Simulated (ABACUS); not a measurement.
# AlGaP2 (P-4m2) in ABACUS: equation of state

How stiff is AlGaP2 in PBE, and what volume does it want? The cell is scaled to several volumes.

All numbers are computed with ABACUS 3.10.1; they aren't measurements. Logs are shortened: lines on timing, memory, paths and dates and some standing lists are left out, and cuts for length are marked.

**1. Starting point**

It takes space group P-4m2 (No. 115, tetragonal). The conventional cell has a = 3.865 Å, b = 3.865 Å, c = 5.456 Å, α = 90.00°, β = 90.00°, γ = 90.00°. Ga (site symmetry -4m2) is surrounded by 4 P at 2.37 Å. P (site symmetry 2mm) has 2 Al at 2.36 Å and 2 Ga at 2.37 Å as nearest neighbours. Around Al (site symmetry -4m2) lie 4 P at 2.36 Å.

The cell comes from a database or a generator and needn't be the stable form of this composition.

**2. Equation of state, PBE, 19.16 Å³/atom (volume scaled by 0.94)**

INPUT reads:

```
INPUT_PARAMETERS
suffix              AlGaP2
calculation         scf
basis_type          pw
pseudo_dir          ./
symmetry            1
dft_functional      pbe
ecutwfc             81
pseudo_rcut         10
nspin               1
nbands              17
ks_solver           dav
smearing_method     fd
smearing_sigma      0.00367493
scf_thr             1e-08
scf_nmax            100
mixing_type         broyden
mixing_beta         0.7
cal_force           1
cal_stress          1
kpar                4
```

STRU reads:

```
ATOMIC_SPECIES
Ga 69.7230 Ga.upf
P 30.9738 P.upf
Al 26.9815 Al.upf

LATTICE_CONSTANT
1.8897261246

LATTICE_VECTORS
3.7865825996 0.0000000000 0.0000000000
0.0000000000 3.7865825996 0.0000000000
0.0000000000 0.0000000000 5.3442376253

ATOMIC_POSITIONS
Direct

Ga
0.0
1
0.0000000000 0.0000000000 0.0000000000 1 1 1

P
0.0
2
0.5000000000 0.0000000000 0.7496088000 1 1 1
0.0000000000 0.5000000000 0.2503912000 1 1 1

Al
0.0
1
0.5000000000 0.5000000000 0.5000000000 1 1 1
```

KPT reads:

```
K_POINTS
0
Gamma
7 7 5 0 0 0
```

Potentials or basis: PseudoDojo NC SR 0.4.1 PBE standard, plane waves.

Started as:

```sh
$ OMP_NUM_THREADS=1 mpirun -np 4 abacus > log
```

running log:

```text
ABACUS v3.10.1

               Atomic-orbital Based Ab-initio Computation at UStc

 ------------------------------------------------------------------------------------

 READING GENERAL INFORMATION
                           global_out_dir = OUT.AlGaP2/
                           global_in_card = INPUT
                               pseudo_dir = ./
                              orbital_dir =
                                    DSIZE = 4
                                    GSIZE = 1

 READING UNITCELL INFORMATION
                                    ntype = 3
                  lattice constant (Bohr) = 1.88973
              lattice constant (Angstrom) = 1

 READING ATOM TYPE 1
                               atom label = Ga
                      L=0, number of zeta = 1
                      L=1, number of zeta = 1
                      L=2, number of zeta = 1
             number of atom for this type = 1

 READING ATOM TYPE 2
                               atom label = P
                      L=0, number of zeta = 1
                      L=1, number of zeta = 1
                      L=2, number of zeta = 1
             number of atom for this type = 2

 READING ATOM TYPE 3
                               atom label = Al
                      L=0, number of zeta = 1
                      L=1, number of zeta = 1
                      L=2, number of zeta = 1
             number of atom for this type = 1

                        TOTAL ATOM NUMBER = 4
DIRECT COORDINATES
    atom                   x                   y                   z     mag                  vx                  vy                  vz
taud_Ga1            0.0000000000        0.0000000000        0.0000000000  0.0000        0.0000000000        0.0000000000        0.0000000000
taud_P1            0.5000000000        0.0000000000        0.7496088000  0.0000        0.0000000000        0.0000000000        0.0000000000
taud_P2            0.0000000000        0.5000000000        0.2503912000  0.0000        0.0000000000        0.0000000000        0.0000000000
taud_Al1            0.5000000000        0.5000000000        0.5000000000  0.0000        0.0000000000        0.0000000000        0.0000000000

                          Volume (Bohr^3) = 517.103
                             Volume (A^3) = 76.6267

 Lattice vectors: (Cartesian coordinate: in unit of a_0)
             +3.78658                  +0                  +0
                   +0            +3.78658                  +0
                   +0                  +0            +5.34424
 Reciprocal vectors: (Cartesian coordinate: in unit of 2 pi/a_0)
             +0.26409                  -0                  +0
                   -0            +0.26409                  -0
                   +0                  -0           +0.187117
 The esolver type has been set to : ksdft_pw

[... 247 lines left out ...]
                                    max q = 1084

 number of pseudo atomic orbitals for Ga is 3
WARNING: norm of atomic wavefunction # 2 of atomic type Ga is 0.999997, renormalized
WARNING: norm of atomic wavefunction # 3 of atomic type Ga is 0.998668, renormalized

 number of pseudo atomic orbitals for P is 2
WARNING: norm of atomic wavefunction # 2 of atomic type P is 0.999977, renormalized

 number of pseudo atomic orbitals for Al is 2
WARNING: norm of atomic wavefunction # 1 of atomic type Al is 0.99999, renormalized
WARNING: norm of atomic wavefunction # 2 of atomic type Al is 0.998797, renormalized

 -------------------------------------------
 SELF-CONSISTENT
 -------------------------------------------
                                 init_chg = atomic

 PW ALGORITHM --------------- ION=   1  ELEC=   1--------------------------------

 Notice: Threshold on eigenvalues was too large.
 hsover_error=0.26 > DRHO=0.176463
 Origin diag ethr = 0.01
 New diag ethr = 0.000678703

 Density error is 0.177808510278
                          Error Threshold = 0.000678703160721
----------------------------------------------------------
     Energy           Rydberg                 eV
----------------------------------------------------------
 E_KohnSham     -185.3906763558      -2522.3695545127
 E_Harris       -186.4375345546      -2536.6127910148
 E_Fermi        0.5348131850         7.2765066817
----------------------------------------------------------
[... 75 lines left out ...]
 Density error is 7.62620378682e-10
                          Error Threshold = 6.29203259265e-11
----------------------------------------------------------
     Energy           Rydberg                 eV
----------------------------------------------------------
 E_KohnSham     -185.4225275797      -2522.8029126459
 E_KS(sigma->0) -185.4225275792      -2522.8029126391
 E_Harris       -185.4224334830      -2522.8016323946
 E_band         -3.0462700264        -41.4466300052
 E_one_elec     -92.0370564795       -1252.2283952697
 E_Hartree      63.6549573095        866.0701253564
 E_xc           -52.4485883844       -713.5996540850
 E_Ewald        -104.5918400242      -1423.0449886340
 E_entropy(-TS) -0.0000000010        -0.0000000136
 E_descf        0.0000000000         0.0000000000
 E_exx          0.0000000000         0.0000000000
 E_Fermi        0.5687950638         7.7388538623
----------------------------------------------------------

 charge density convergence is achieved
 final etot is -2522.8029126 eV
 EFERMI = 7.7388538623 eV

 STATE ENERGY(eV) AND OCCUPATIONS    NSPIN == 1
 1/8 kpoint (Cartesian) = 0.0000 0.0000 0.0000 (6377 pws)
       1       -7.52894     0.00816327
       2       -7.42200     0.00816327
       3       -7.42200     0.00816327
       4       -7.36797     0.00816327
       5       -7.33036     0.00816327
       6       -5.41751     0.00816327
[... 9 lines left out ...]
      16        10.2277    1.96739e-24
[... 82 lines left out ...]
       4       -7.35371      0.0653061
       5       -7.34406      0.0653061
       6       -4.57163      0.0653061
[... 9 lines left out ...]
      16        11.4904    1.69650e-34
      17        12.6936    6.00911e-45

[... levels at 2 further k points ...]

------------------------------------------------------------------------------------------
 TOTAL-FORCE (eV/Angstrom)
------------------------------------------------------------------------------------------
                       Ga1         0.0000000000         0.0000000000         0.0000000000
                        P1         0.0000000000         0.0000000000        -0.0507168178
                        P2         0.0000000000         0.0000000000         0.0507168178
                       Al1         0.0000000000         0.0000000000         0.0000000000
------------------------------------------------------------------------------------------

----------------------------------------------------------------
 TOTAL-STRESS (KBAR)
----------------------------------------------------------------
        82.9797103672         0.0000000000         0.0000000000
         0.0000000000        82.9797103672         0.0000000000
         0.0000000000         0.0000000000        83.0617587727
----------------------------------------------------------------
 TOTAL-PRESSURE: 83.007060 KBAR

 --------------------------------------------
 !FINAL_ETOT_IS -2522.8029126459045983 eV
 --------------------------------------------
```

Run time: 15 s. Hardware: 4 MPI ranks of Intel Xeon Platinum 8488C (Sapphire Rapids), shared host; peak memory 0.56 GiB.

Results:

* Free energy: -2522.8029 eV
* Pressure: 8.3 GPa
* Largest force: 0.051 eV/Å
* Band gap on the k mesh: 1.52 eV, indirect (least direct gap 1.57 eV)

Caveat: there are fewer bands than atomic start orbitals, so a level may be missed at k points of high symmetry; an odd mesh through Γ misses points on the zone boundary, where band edges often lie.

**3. Equation of state, PBE, 19.56 Å³/atom (volume scaled by 0.96)**

INPUT is that of step 2.

Edit STRU of step 2 so:

```diff
@@ -9,5 +9,5 @@
 LATTICE_VECTORS
-3.7865825996 0.0000000000 0.0000000000
-0.0000000000 3.7865825996 0.0000000000
-0.0000000000 0.0000000000 5.3442376253
+3.8132495529 0.0000000000 0.0000000000
+0.0000000000 3.8132495529 0.0000000000
+0.0000000000 0.0000000000 5.3818743415
```

KPT is that of step 2.

Potentials or basis: PseudoDojo NC SR 0.4.1 PBE standard, plane waves.

Started as:

```sh
$ OMP_NUM_THREADS=1 mpirun -np 4 abacus > log
```

It took 15 s on 4 MPI ranks of Intel Xeon Platinum 8488C (Sapphire Rapids), shared host; peak memory 0.56 GiB.

It converged, with:

```yaml
Free_energy: -2522.8756 eV
Pressure: 6.0 GPa
Largest_force: 0.056 eV/Å
Band_gap_on_the_k_mesh: 1.56 eV, indirect (least direct gap 1.61 eV)
```

Caveat: there are fewer bands than atomic start orbitals, so a level may be missed at k points of high symmetry; an odd mesh through Γ misses points on the zone boundary, where band edges often lie.

**4. Equation of state, PBE, 19.97 Å³/atom (volume scaled by 0.98)**

INPUT is that of step 3.

Edit STRU of step 3 so:

```diff
@@ -9,5 +9,5 @@
 LATTICE_VECTORS
-3.8132495529 0.0000000000 0.0000000000
-0.0000000000 3.8132495529 0.0000000000
-0.0000000000 0.0000000000 5.3818743415
+3.8395486567 0.0000000000 0.0000000000
+0.0000000000 3.8395486567 0.0000000000
+0.0000000000 0.0000000000 5.4189918892
```

KPT is that of step 3.

Started as:

```sh
$ OMP_NUM_THREADS=1 mpirun -np 4 abacus > log
```

Run time: 15 s. Hardware: 4 MPI ranks of Intel Xeon Platinum 8488C (Sapphire Rapids), shared host; peak memory 0.56 GiB.

The run converged. Its results:

```
Free energy            : -2522.9261 eV
Pressure               : 3.9 GPa
Largest force          : 0.061 eV/Å
Band gap on the k mesh : 1.60 eV, indirect (least direct gap 1.65 eV)
```

Caveat: there are fewer bands than atomic start orbitals, so a level may be missed at k points of high symmetry; an odd mesh through Γ misses points on the zone boundary, where band edges often lie.

**5. Equation of state, PBE, 20.38 Å³/atom**

INPUT is that of step 4.

Edit STRU of step 4 so:

```diff
@@ -9,5 +9,5 @@
 LATTICE_VECTORS
-3.8395486567 0.0000000000 0.0000000000
-0.0000000000 3.8395486567 0.0000000000
-0.0000000000 0.0000000000 5.4189918892
+3.8654923400 0.0000000000 0.0000000000
+0.0000000000 3.8654923400 0.0000000000
+0.0000000000 0.0000000000 5.4556078100
```

KPT is that of step 4.

Started as:

```sh
$ OMP_NUM_THREADS=1 mpirun -np 4 abacus > log
```

Run time: 15 s. Hardware: 4 MPI ranks of Intel Xeon Platinum 8488C (Sapphire Rapids), shared host; peak memory 0.56 GiB.

It converged, with:

```yaml
Free_energy: -2522.9566 eV
Pressure: 2.1 GPa
Largest_force: 0.066 eV/Å
Band_gap_on_the_k_mesh: 1.63 eV, indirect (least direct gap 1.68 eV)
```

Caveat: there are fewer bands than atomic start orbitals, so a level may be missed at k points of high symmetry; an odd mesh through Γ misses points on the zone boundary, where band edges often lie.

**6. Equation of state, PBE, 20.79 Å³/atom (volume scaled by 1.02)**

INPUT is that of step 5.

Edit STRU of step 5 so:

```diff
@@ -9,5 +9,5 @@
 LATTICE_VECTORS
-3.8654923400 0.0000000000 0.0000000000
-0.0000000000 3.8654923400 0.0000000000
-0.0000000000 0.0000000000 5.4556078100
+3.8910923731 0.0000000000 0.0000000000
+0.0000000000 3.8910923731 0.0000000000
+0.0000000000 0.0000000000 5.4917387160
```

KPT is that of step 5.

Potentials or basis: PseudoDojo NC SR 0.4.1 PBE standard, plane waves.

Started as:

```sh
$ OMP_NUM_THREADS=1 mpirun -np 4 abacus > log
```

Run time: 15 s. Hardware: 4 MPI ranks of Intel Xeon Platinum 8488C (Sapphire Rapids), shared host; peak memory 0.56 GiB.

The run converged. Its results:

```
Free energy            : -2522.9691 eV
Pressure               : 0.4 GPa
Largest force          : 0.072 eV/Å
Band gap on the k mesh : 1.66 eV, indirect (least direct gap 1.72 eV)
```

Caveat: there are fewer bands than atomic start orbitals, so a level may be missed at k points of high symmetry; an odd mesh through Γ misses points on the zone boundary, where band edges often lie.

**7. Equation of state, PBE, 21.19 Å³/atom (volume scaled by 1.04)**

INPUT is that of step 6.

Edit STRU of step 6 so:

```diff
@@ -9,5 +9,5 @@
 LATTICE_VECTORS
-3.8910923731 0.0000000000 0.0000000000
-0.0000000000 3.8910923731 0.0000000000
-0.0000000000 0.0000000000 5.4917387160
+3.9163599147 0.0000000000 0.0000000000
+0.0000000000 3.9163599147 0.0000000000
+0.0000000000 0.0000000000 5.5274003563
```

KPT is that of step 6.

Started as:

```sh
$ OMP_NUM_THREADS=1 mpirun -np 4 abacus > log
```

Wall time 16 s (4 MPI ranks of Intel Xeon Platinum 8488C (Sapphire Rapids), shared host); peak memory 0.56 GiB.

It converged, with:

| Property | Result |
| --- | --- |
| Free energy | -2522.9653 eV |
| Pressure | -1.1 GPa |
| Largest force | 0.078 eV/Å |
| Band gap on the k mesh | 1.69 eV, indirect (least direct gap 1.75 eV) |

Caveat: there are fewer bands than atomic start orbitals, so a level may be missed at k points of high symmetry; an odd mesh through Γ misses points on the zone boundary, where band edges often lie.

**8. Equation of state, PBE, 21.60 Å³/atom (volume scaled by 1.06)**

INPUT is that of step 7.

Edit STRU of step 7 so:

```diff
@@ -9,5 +9,5 @@
 LATTICE_VECTORS
-3.9163599147 0.0000000000 0.0000000000
-0.0000000000 3.9163599147 0.0000000000
-0.0000000000 0.0000000000 5.5274003563
+3.9413055548 0.0000000000 0.0000000000
+0.0000000000 3.9413055548 0.0000000000
+0.0000000000 0.0000000000 5.5626076772
```

KPT is that of step 7.

Started as:

```sh
$ OMP_NUM_THREADS=1 mpirun -np 4 abacus > log
```

It took 16 s on 4 MPI ranks of Intel Xeon Platinum 8488C (Sapphire Rapids), shared host; peak memory 0.56 GiB.

The run converged. Its results:

| Quantity | Value |
| --- | --- |
| Free energy | -2522.9469 eV |
| Pressure | -2.5 GPa |
| Largest force | 0.083 eV/Å |
| Band gap on the k mesh | 1.69 eV, direct |

Caveat: there are fewer bands than atomic start orbitals, so a level may be missed at k points of high symmetry; an odd mesh through Γ misses points on the zone boundary, where band edges often lie.

**9. Equation of state, PBE**

Potentials or basis: PseudoDojo NC SR 0.4.1 PBE standard, plane waves.

No new run: the results of the series are fitted here.

What came out:

```
Equilibrium volume                        : 20.89 Å³/atom
Bulk modulus at fixed shape and positions : 80 GPa
Pressure derivative of the bulk modulus   : 4.3
```

Energy against volume, from the lowest point:
```
volume (Å³/atom)  energy (meV/atom)
          19.157              41.54
          19.564              23.37
          19.972              10.74
          20.379               3.12
          20.787               0.00
          21.195               0.95
          21.602               5.55
```

Caveat: the cell was scaled at fixed shape and fractional positions, which overstates the stiffness of a crystal with free parameters, most of all of layers and chains.
